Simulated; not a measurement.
# TiRh (Pm-3m): relaxation of cell and atoms with RPBE

Aim: the relaxation of cell and atoms of TiRh with RPBE.

Everything below comes from runs of the program. Logs are shortened: lines on timing, memory, paths and dates and some standing lists are left out, and cuts for length are marked.

## (1) The crystal as given

It takes space group Pm-3m (No. 221, cubic). The conventional cell has a = 3.115 Å, b = 3.115 Å, c = 3.115 Å, α = 90.00°, β = 90.00°, γ = 90.00°. Rh (site symmetry m-3m) is surrounded by 8 Ti at 2.70 Å. Ti (site symmetry m-3m) is surrounded by 8 Rh at 2.70 Å.

The cell comes from a database or a generator and needn't be the stable form of this composition.

## (2) Relaxation of cell and atoms, RPBE

The input, input.yaml:

```yaml
crystal:
  lattice:
    - [3.115202, 0.0, 0.0]
    - [0.0, 3.115202, 0.0]
    - [0.0, 0.0, 3.115202]
  atoms:
    - { symbol: Rh, position: [0.0, 0.0, 0.0] }
    - { symbol: Ti, position: [0.5, 0.5, 0.5] }
hamiltonian:
  xc: rpbe
  pseudopotentials: { kind: paw }
kpoints:
  mp_grid: { grid: [9, 9, 9] }
scf:
  occupations: { method: fermi_dirac, width: 0.05 }
output:
  forces: true
  stress: true
  eigenvalues: true
relax:
  f_tol: 0.01
  max_steps: 40
  cell: { stress_tol: 0.05 }
```

Potentials or basis: built-in PAW.

Command:

```sh
dft run input.yaml --threads 2 --pin off --max-ram 5632MiB --backend cpu --events-out ev --progress --plain --runs-dir out
```

The program printed:

```text
Warning: RAYON_NUM_THREADS=2 ignored (pool sized by the plan → 2); use --threads N
Engine: dft, aarch64-unknown-linux-gnu
Pseudopotentials: kind: paw
Pseudopotential: Rh, paw, valence charge 17, recommended cutoff 420 eV (normal), Rh.paw
Pseudopotential: Ti, paw, valence charge 12, recommended cutoff 420 eV (normal), Ti.paw
Functional definition: RPBE
  parameter kappa = 0.804
  parameter beta = 0.06672455060314922
  exchange = rpbe_x(kappa = kappa, mu = beta*pi^2/3)
  correlation = pbe_c(beta = beta)
Crystal: 2 atoms, lattice volume = 30.231 Å³
Basis set: ecut = 420 eV, 619 PW (Γ), exchange–correlation on 48×48×48 points (8 copies of the dense FFT grid, shifted against one another)
Bands: 19, of which v1, the nominal top of the filled ones, is band 15 counted from 1 (14 counted from 0)
Symmetry: 48 space group operations
Space group: Pm-3m (ITA 221), of the structure as read, at distance tolerance 3.1e-5 Å
k-points: 35 of 729
Non-local potential: Rh, projectors of the file, l = 0: 3, l = 1: 2, l = 2: 2, l = 3: 1
Non-local potential: Ti, projectors of the file, l = 0: 3, l = 1: 2, l = 2: 3, l = 3: 1
PAW form: soft (Blöchl's): semilocal exchange-correlation on the pseudo side does not see the compensation charge
PAW frozen core: Rh, regenerated for the run's functional, and the local potential with it (the file was generated under x = pbe(κ = 0.804, μ = 0.2195149727645171), c = pbe(β = 0.06672455060314922))
PAW frozen core: Ti, regenerated for the run's functional, and the local potential with it (the file was generated under x = pbe(κ = 0.804, μ = 0.2195149727645171), c = pbe(β = 0.06672455060314922))
PAW one-centre angular grid: Rh, 590 points (default); XC on 64 Gauss nodes
PAW one-centre angular grid: Ti, 590 points (default); XC on 64 Gauss nodes
Initial density: superposition of atomic densities (neutral atoms: chi_scale 0, normalization atom), corrected by the library's trained network
Initial wavefunctions: pseudopotential atomic-orbital guess
Functional: x = rpbe, c = pbe(β = 0.06672455060314922)
SCF iter   1: F=—  HF=-8915.841964 eV  |F-HF|=—  |Δ(HF+E_count)|=         —  Δρ=4.63e-3  dr2=7.58e-3  ethr=1.77e-3  ⟨swp⟩=4.1  Hψ=2613  notcnv=0
preconditioner: auto → none  [metal: Δε(μ)=0.002 eV  Ē_g=4.567 eV  σ=0.050 eV  W_gap=0.01  n_scr=6 (ndim 8)  ℏωp=24.4 eV  f_vac=0.000  D(μ)=3.72/eV (n_scr^D=56)  sad-step TF]
SCF iter   2: F=—  HF=-8915.842173 eV  |F-HF|=—  |Δ(HF+E_count)|=   2.09e-4  Δρ=2.95e-3  dr2=3.93e-3  ethr=2.61e-5  ⟨swp⟩=1.1  Hψ=948  notcnv=0
SCF iter   3: F=—  HF=-8915.841959 eV  |F-HF|=—  |Δ(HF+E_count)|=   2.14e-4  Δρ=7.82e-4  dr2=2.68e-4  ethr=1.36e-5  ⟨swp⟩=1.0  Hψ=666  notcnv=0
SCF iter   4: F=—  HF=-8915.841932 eV  |F-HF|=—  |Δ(HF+E_count)|=   2.71e-5  Δρ=2.17e-4  dr2=5.71e-6  ethr=9.24e-7  ⟨swp⟩=2.1  Hψ=813  notcnv=0
SCF iter   5: F=—  HF=-8915.841943 eV  |F-HF|=—  |Δ(HF+E_count)|=   1.08e-5  Δρ=2.38e-5  dr2=6.45e-8  ethr=1.97e-8  ⟨swp⟩=2.0  Hψ=889  notcnv=0
SCF iter   6: F=-8915.841943 eV  HF=-8915.841943 eV  |F-HF|=6.15e-10  |Δ(HF+E_count)|=   1.17e-9  Δρ=2.53e-6  dr2=1.10e-9  ethr=2.23e-10  ⟨swp⟩=1.8  Hψ=2205  notcnv=0
SCF 1 converged in 6 iterations: F = -8915.841943 eV  dr2 = 1.10e-9
relax step   1: F+E_penalty+E_count = -8915.84194268 eV  Δ(F+E_penalty+E_count) = +0.000e0 eV  max|allowed force component| = 2.656e-29 eV/Å  Δτ_max = 0.0000 Å  P = +3.080 GPa  Ω = 30.231 Å³  (6 SCF iters, dr2 threshold 1.00e-7 eV, accepted)
Crystal: 2 atoms, lattice volume = 31.180 Å³
Initial density: handed on by an earlier stage of this run
Initial wavefunctions: those handed on with the density
iter 1 solved again at ethr=2.48e-4 eV; its pass at ethr=3.10e-3 eV (dr2=7.19e-2 eV) is discarded
SCF iter   1: F=—  HF=-8915.850225 eV  |F-HF|=—  |Δ(HF+E_count)|=         —  Δρ=1.20e-2  dr2=7.69e-2  ethr=2.48e-4  ⟨swp⟩=1.0  Hψ=3535  notcnv=0
preconditioner: auto → none  [metal: Δε(μ)=0.015 eV  Ē_g=4.419 eV  σ=0.050 eV  W_gap=0.08  n_scr=6 (ndim 8)  ℏωp=24.0 eV  f_vac=0.000  D(μ)=3.71/eV (n_scr^D=56)]
SCF iter   2: F=—  HF=-8915.844119 eV  |F-HF|=—  |Δ(HF+E_count)|=   6.11e-3  Δρ=4.29e-3  dr2=1.03e-2  ethr=2.48e-4  ⟨swp⟩=1.9  Hψ=712  notcnv=0
SCF iter   3: F=—  HF=-8915.843171 eV  |F-HF|=—  |Δ(HF+E_count)|=   9.48e-4  Δρ=1.12e-3  dr2=6.71e-4  ethr=3.54e-5  ⟨swp⟩=2.0  Hψ=804  notcnv=0
[... 18 lines left out ...]
Crystal: 2 atoms, lattice volume = 30.749 Å³
iter 1 solved again at ethr=4.48e-8 eV; its pass at ethr=3.10e-3 eV (dr2=1.30e-5 eV) is discarded
SCF iter   1: F=—  HF=-8915.846575 eV  |F-HF|=—  |Δ(HF+E_count)|=         —  Δρ=1.57e-4  dr2=1.28e-5  ethr=4.48e-8  ⟨swp⟩=1.0  Hψ=2777  notcnv=0
preconditioner: auto → none  [metal: Δε(μ)=0.001 eV  Ē_g=4.455 eV  σ=0.050 eV  W_gap=0.00  n_scr=6 (ndim 8)  ℏωp=24.1 eV  f_vac=0.000  D(μ)=3.79/eV (n_scr^D=56)]
SCF iter   2: F=—  HF=-8915.846584 eV  |F-HF|=—  |Δ(HF+E_count)|=   8.98e-6  Δρ=5.70e-5  dr2=1.78e-6  ethr=4.41e-8  ⟨swp⟩=1.0  Hψ=665  notcnv=0
SCF iter   3: F=—  HF=-8915.846578 eV  |F-HF|=—  |Δ(HF+E_count)|=   5.51e-6  Δρ=1.56e-5  dr2=1.27e-7  ethr=6.14e-9  ⟨swp⟩=1.2  Hψ=680  notcnv=0
iter 4 did not close the SCF: its close was put off for the readings that it lacked (scf_convergence_deferred on its scf_iter line)
SCF iter   4: F=-8915.846578 eV  HF=-8915.846578 eV  |F-HF|=9.64e-11  |Δ(HF+E_count)|=   9.18e-9  Δρ=2.75e-6  dr2=6.22e-10  ethr=4.38e-10  ⟨swp⟩=1.3  Hψ=680  notcnv=0
iter 5 did not close the SCF: its close was put off for the readings that it lacked (scf_convergence_deferred on its scf_iter line)
SCF iter   5: F=-8915.846578 eV  HF=-8915.846578 eV  |F-HF|=1.82e-12  |Δ(HF+E_count)|=  2.91e-10  Δρ=1.61e-7  dr2=4.70e-12  ethr=2.15e-12  ⟨swp⟩=2.2  Hψ=946  notcnv=0
SCF iter   6: F=-8915.846578 eV  HF=-8915.846578 eV  |F-HF|=0.00e0  |Δ(HF+E_count)|=  1.82e-12  Δρ=2.44e-8  dr2=1.20e-13  ethr=1.00e-12  ⟨swp⟩=1.0  Hψ=1474  notcnv=0
SCF 4 converged in 6 iterations: F = -8915.846578 eV  dr2 = 1.20e-13
relax step   4: F+E_penalty+E_count = -8915.84657823 eV  Δ(F+E_penalty+E_count) = -8.901e-6 eV  max|allowed force component| = 5.193e-30 eV/Å  Δτ_max = 0.0000 Å  P = -0.001 GPa  Ω = 30.749 Å³  energy of the carried Pulay correction = -2.583e-4 eV  (6 SCF iters, dr2 threshold 1.26e-8 eV, accepted)
Initial wavefunctions: pseudopotential atomic-orbital guess (no wavefunctions were taken with the density)
iter 1 solved again at ethr=3.50e-9 eV; its pass at ethr=3.10e-3 eV (dr2=1.01e-6 eV) is discarded
SCF iter   1: F=—  HF=-8915.846820 eV  |F-HF|=—  |Δ(HF+E_count)|=         —  Δρ=9.07e-5  dr2=1.56e-7  ethr=3.50e-9  ⟨swp⟩=3.9  Hψ=4769  notcnv=0
preconditioner: auto → none  [metal: Δε(μ)=0.001 eV  Ē_g=4.456 eV  σ=0.050 eV  W_gap=0.00  n_scr=6 (ndim 8)  ℏωp=24.1 eV  f_vac=0.000  D(μ)=3.79/eV (n_scr^D=56)]
SCF iter   2: F=—  HF=-8915.846831 eV  |F-HF|=—  |Δ(HF+E_count)|=   1.04e-5  Δρ=4.40e-5  dr2=3.23e-8  ethr=5.40e-10  ⟨swp⟩=2.3  Hψ=1128  notcnv=0
SCF iter   3: F=—  HF=-8915.846832 eV  |F-HF|=—  |Δ(HF+E_count)|=   1.40e-6  Δρ=7.92e-6  dr2=2.96e-9  ethr=1.11e-10  ⟨swp⟩=2.0  Hψ=1161  notcnv=0
SCF iter   4: F=—  HF=-8915.846832 eV  |F-HF|=—  |Δ(HF+E_count)|=   4.24e-8  Δρ=1.71e-6  dr2=1.05e-10  ethr=1.02e-11  ⟨swp⟩=2.0  Hψ=1173  notcnv=0
iter 5 did not close the SCF: its close was put off for the readings that it lacked (scf_convergence_deferred on its scf_iter line)
SCF iter   5: F=-8915.846832 eV  HF=-8915.846832 eV  |F-HF|=5.46e-12  |Δ(HF+E_count)|=   1.90e-9  Δρ=1.33e-7  dr2=2.79e-12  ethr=1.00e-12  ⟨swp⟩=1.0  Hψ=665  notcnv=0
SCF iter   6: F=-8915.846832 eV  HF=-8915.846832 eV  |F-HF|=3.64e-12  |Δ(HF+E_count)|=  5.46e-12  Δρ=1.85e-8  dr2=2.96e-14  ethr=1.00e-12  ⟨swp⟩=3.9  Hψ=2620  notcnv=0
SCF 5 converged in 6 iterations: F = -8915.846832 eV  dr2 = 2.96e-14
relax step   5: F+E_penalty+E_count = -8915.84683197 eV  Δ(F+E_penalty+E_count) = -2.537e-4 eV  max|allowed force component| = 2.268e-30 eV/Å  Δτ_max = 0.0000 Å  P = -0.012 GPa  Ω = 30.749 Å³  stress off target by 1.15e-2 GPa  SCF on the basis re-selected at this cell (its energy is not comparable with the rows above)  (6 SCF iters)
basis re-selected at this cell: Δ(F+E_penalty+E_count) = -2.537e-4 eV, ΔP = -0.011 GPa vs the last step (what re-selecting the basis moved, of the pressure what is left beyond the Pulay correction that the steps carried, after the strain that the cell walked since its last selection, with what the two solves' SCF thresholds leave and, on support functions, any second-order correction that the steps lacked; it is no measure of the basis error at this ecutwfc). This SCF's stress stands 1.15e-2 GPa from its target on what of the cell is left free (relax.cell.stress_tol is 5.00e-2 GPa) and its largest allowed force component is 2.27e-30 eV/Å (relax.f_tol is 1.00e-2 eV/Å): within both
SCF converged after 6 iterations
Free energy (F): -8915.846832 eV
Harris-Foulkes:  -8915.846832 eV  (|F-HF|=3.64e-12)
Internal energy: -8915.817369 eV  (E = F + TS)
E sigma→0 (E₀):  -8915.832100 eV
Entropy (-TS):   -0.029463 eV (-14.732 meV/atom)
Fermi energy:    18.096547 eV
--- Per-component energies (eV) ---
  E_band       = -273.250042
  E_kinetic    = 845.228560
  E_local      = -2522.002503  (includes V_loc(G=0)·N_el)
  E_nonlocal   = 359.766770
  E_hartree    = 942.515789
  E_xc         = -320.266153
  E_vxc        = -401.056830  (∫ρ·V_xc dr)
  E_paw        = -4645.564449  (= ΣΔE_a)
  E_vpaw       = -440.218698  (= ΣTr[D̂ρ^β])
  E_aug_tail   = 0.001074  (compensation charges beyond the density's cutoff)
  E_ewald      = -3575.340077
  E_core_change = -0.156381  (= ΣΔE_core)
  E_smearing   = -0.029463  (= −TS)
  E_closure    = 0.000000  (closes the sum)
  Σ components = -8915.846832   (vs F -8915.846832, Δ=0.00e0)
--- Forces (eV/Å), atoms counted from 1 ---
  atom   1  Rh    -0.00000000     0.00000000    -0.00000000
  atom   2  Ti     0.00000000     0.00000000     0.00000000
  max |Σ_I F_I| component: 2.83e-30 eV/Å
--- Stress (GPa, compression-positive) ---
       -0.011536       0.000000      -0.000000
        0.000000      -0.011536       0.000000
       -0.000000       0.000000      -0.011536
  P = ⅓ Tr σ = -0.0115 GPa (-0.115 kbar)
--- Band table (eV; the first three rows and the last of 35) ---
  k-point 0: bands = ["-60.7658", "-39.6783", "-28.6340", "-28.6340", "-28.6340", "-15.7546", "-15.7546", "-15.7546", "10.6873", "13.0646", "13.0646", "15.7862", "15.7862", "15.7862", "18.8317", "18.8317", "20.4217", "20.4217", "20.4217"]
  k-point 1: bands = ["-60.7652", "-39.6767", "-28.6424", "-28.6330", "-28.6330", "-15.7771", "-15.7541", "-15.7541", "10.9219", "13.1672", "13.2153", "15.7474", "15.7474", "15.8466", "18.6575", "18.8937", "20.0855", "20.0855", "20.3281"]
  k-point 2: bands = ["-60.7637", "-39.6727", "-28.6638", "-28.6304", "-28.6304", "-15.8335", "-15.7526", "-15.7526", "11.5819", "13.4573", "13.6149", "15.6545", "15.6545", "16.0109", "18.1880", "19.0253", "19.3942", "19.3942", "20.0804"]
  k-point 34: bands = ["-60.7516", "-39.6317", "-28.6948", "-28.6944", "-28.6944", "-15.9010", "-15.9010", "-15.8995", "14.0537", "14.1590", "14.1590", "16.1441", "16.1441", "16.2409", "17.5109", "17.5109", "20.3234", "20.3234", "25.1105"]
--- Relaxed structure (4 steps of the walk, 4 accepted, 1 SCFs on fresh bases) ---
  F+E_penalty+E_count = -8915.84683197 eV   max|allowed force component| = 2.268e-30 eV/Å   (the final SCF, on the basis selected at the relaxed cell)
  cell:  # Å, volume = 30.7485 Å³
    - [3.132862809183355, -3.2199141257724095e-34, -6.620384183831124e-35]
    - [-3.2199141257724095e-34, 3.132862809183355, -6.419766481290786e-35]
    - [-6.620384183831124e-35, -6.419766481290786e-35, 3.132862809183355]
  atoms:
    - { symbol: Rh, position: [-9.015941295525537e-36, 4.829968551164669e-37, -6.43995806823713e-37] }
    - { symbol: Ti, position: [0.5, 0.5, 0.5] }
```

Wall time 6.3 s (2 threads of Arm Neoverse N1, shared host); peak memory 0.38 GiB.

Results:

```
Free energy                            : -8915.8468 eV
Relaxed volume                         : 15.37 Å³/atom
Relaxed cell                           : a = 3.133 Å, b = 3.133 Å, c = 3.133 Å, α = 90.00°, β = 90.00°, γ = 90.00°
Space group after relaxing (to 0.05 Å) : Pm-3m (No. 221)
Energy gained by relaxing              : 2.4 meV/atom
Ionic steps                            : 5
Pressure after relaxing                : 0.0 GPa
Band gap on the k mesh                 : none (metal or under the smearing width)
```

The path:
```csv
step,energy change (eV),largest force (eV/Å),volume (Å³)
1,0.0000,0.0000,30.23
2,-0.0012,0.0000,31.18
3,-0.0046,0.0000,30.76
4,-0.0046,0.0000,30.75
5,-0.0049,0.0000,30.75
```

Final structure:
```
Rh Ti
1.0
     3.13286    0.00000    0.00000
     0.00000    3.13286    0.00000
     0.00000    0.00000    3.13286
Rh Ti
1 1
Direct
  0.00000 0.00000 0.00000
  0.50000 0.50000 0.50000
```

Caveat: the plane-wave basis is chosen anew once the cell has moved, so the energies of steps on either side of that aren't comparable; the PAW data sets come from PBE, with cores solved anew for the run's functional, which leaves a small shift of forces and pressure.
